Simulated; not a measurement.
Gradients around a point defect in BN with arsenic replacing N

Defect: arsenic replacing N, neutral cell, 36 atoms; a supercell of BN (space group P6_3/mmc) built from an entry of the Crystallography Open Database (COD), with the ions relaxed around the defect (PBE).

Space group P-6m2 (No. 187); a = 7.6200, c = 6.5980 Å, γ = 120.00°.

| site | Wyckoff | site symmetry | x | y | z |
| --- | --- | --- | --- | --- | --- |
| B1 | 1a | -6m2 | 0.0000 | 0.0000 | 0.0000 |
| B2 | 6l | m.. | 0.0002 | 0.3332 | 0.0000 |
| B6 | 1c | -6m2 | 0.3333 | 0.6667 | 0.0000 |
| B8 | 1e | -6m2 | 0.6667 | 0.3333 | 0.0000 |
| B10 | 3k | mm2 | 0.1326 | 0.8674 | 0.5000 |
| B12 | 3k | mm2 | 0.1118 | 0.5559 | 0.5000 |
| B14 | 3k | mm2 | 0.4467 | 0.2234 | 0.5000 |
| As | 1b | -6m2 | 0.0000 | 0.0000 | 0.5000 |
| N20 | 6m | m.. | 0.9990 | 0.3432 | 0.5000 |
| N24 | 1d | -6m2 | 0.3333 | 0.6667 | 0.5000 |
| N26 | 1f | -6m2 | 0.6667 | 0.3333 | 0.5000 |
| N28 | 3j | mm2 | 0.1113 | 0.8887 | 0.0000 |
| N30 | 3j | mm2 | 0.1112 | 0.5556 | 0.0000 |
| N32 | 3j | mm2 | 0.4444 | 0.2222 | 0.0000 |

One atom of each set is listed.

The numbers come from a DFT calculation (PBE, plane waves and PAW (field gradients read without the response of the frozen cores, which leaves them typically 4 to 6 % off), scalar-relativistic, 420 eV cutoff, Γ-centred 4×4×4 k-points, Fermi–Dirac smearing 0.01 eV).

C_Q = eQV_zz/h, which is 24.18 MHz for Q = 1 b and V_zz = 10²¹ V/m²; η = (V_xx − V_yy)/V_zz.

Moments used: Q(75As) = 311.0 mb; Q(11B) = 40.59 mb; Q(14N) = 20.44 mb.

Question: List the sites by distance from the defect with their parameters.

Answer: The run is not spin-polarised.

```tsv
site	atoms alike	distance (Å)	V_zz (10²¹ V/m²)	η	C_Q (MHz)
As	1	0.00	17.71	0.00	133
B10	3	1.75	2.95	0.01	2.89
N20	6	2.62	-2.21	0.90	-1.09
B14	3	2.95	2.73	0.07	2.68
B1	1	3.30	2.89	0.00	2.84
N28	3	3.61	-0.98	0.03	-0.483
N30	3	5.09	-0.83	0.02	-0.410
B6	1	5.50	2.82	0.00	2.77
```

The nearest sites are listed, then the nearest (where missing) and the farthest of each element: 8 of 14 sites, with |V_zz| up to 2.93 on the others.

In the pure host the sites of B and N aren't cubic and carry a gradient already, which isn't given here, so their values aren't the defect's effect alone.

The impurity has 3 B at 1.75 Å.

The defect repeats with the cell of 36 atoms, so it feels its images. B1, N28, N30 and B6 lie about as near to a second image as to the first, so V_zz and η there (zeros too) aren't those beside a lone defect. The relaxation keeps the site symmetry -6m2 of the start, so the impurity can't leave its site; a start off the site could end lower. The cell keeps the host's lattice, and with the defect in it the PBE pressure is 8 GPa. Where η is near 1 the sign of V_zz means little.

The relaxation (6 steps) took 40 s of wall time (2.5 min of CPU time) and 1.4 GiB at its peak, on 4 threads of Intel Xeon Platinum 8375C CPU @ 2.90GHz (Ice Lake) (x86_64; 16 cores open to the job, memory cap 8.0 GiB, no GPU), a shared host with a load of 0.3 a core.
